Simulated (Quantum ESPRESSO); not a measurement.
EuO under changes of volume

One of the cells (17.013 Å³/atom); the others are scaled copies at fixed shape and fractional positions:

```
Eu O
1.0
     0.00000    2.57195    2.57195
     2.57195    0.00000    2.57195
     2.57195    2.57195    0.00000
Eu O
1 1
Cartesian
  0.0000 0.0000 0.0000
  2.5720 2.5720 2.5720
```

| Quantity | Value |
| --- | --- |
| Program | Quantum ESPRESSO 7.5 |
| Functional | rev-vdW-DF2 |
| Potentials or basis | SSSP 1.3 efficiency PBE |
| Cutoff | 748 eV |
| Density cutoff | 5987 eV |
| k mesh | 6 × 6 × 6 |
| Occupations | fermi-dirac, width 0.05 eV |
| Spin | collinear spin, ferromagnetic start |
| Starting moments | [7.0, 0.0] μB |

```csv
volume (Å³/atom),energy over the lowest point (meV/atom),pressure (GPa),moment (μB per cell)
15.992,0.00,-0.7,6.93
16.333,3.44,-2.7,6.95
16.673,10.94,-4.6,6.96
17.013,22.20,-6.2,6.97
17.354,36.91,-7.7,6.97
17.694,54.65,-9.1,6.97
18.034,?,?,?
```

**Question.** What does the run at 18.034 Å³/atom give?

**Answer.** Energy over the lowest point 75.09 meV/atom; pressure -10.3 GPa; moment 6.97 μB per cell.

Worked out: A Birch-Murnaghan fit of order 3 (a polynomial in V^(-2/3)) to the other rows has its minimum at 15.90 Å³/atom, just outside them, with B0 = V·E''(V) = 102 GPa and B' = 3.4. It gives 75.22 meV/atom at 18.034 Å³/atom, against the run's 75.09, and -dE/dV = -10.3 GPa, against -10.3. A parabola through the other rows of the moment, of slope -0.0287 μB per Å³/atom there, extrapolates to 6.96 μB, against the run's 6.97.

Energies are extrapolated to zero smearing.

Caveats: the potentials were made for another functional, which shifts forces and pressure; a cell with one magnetic atom can't hold antiferromagnetic order, which such compounds often take; without U or exact exchange the f levels are misplaced, which can close gaps and shift moments and volumes.

Time and hardware: 7 timed runs behind this (rev-vdW-DF2 single point; inputs of 2 atoms) took 2 to 2.5 min of wall time each (median 2.3 min), on one thread of Arm Neoverse V1. Launch command: `OMP_NUM_THREADS=1 pw.x -in pw.in > pw.out`. The hosts were shared with other jobs, which can slow a run.
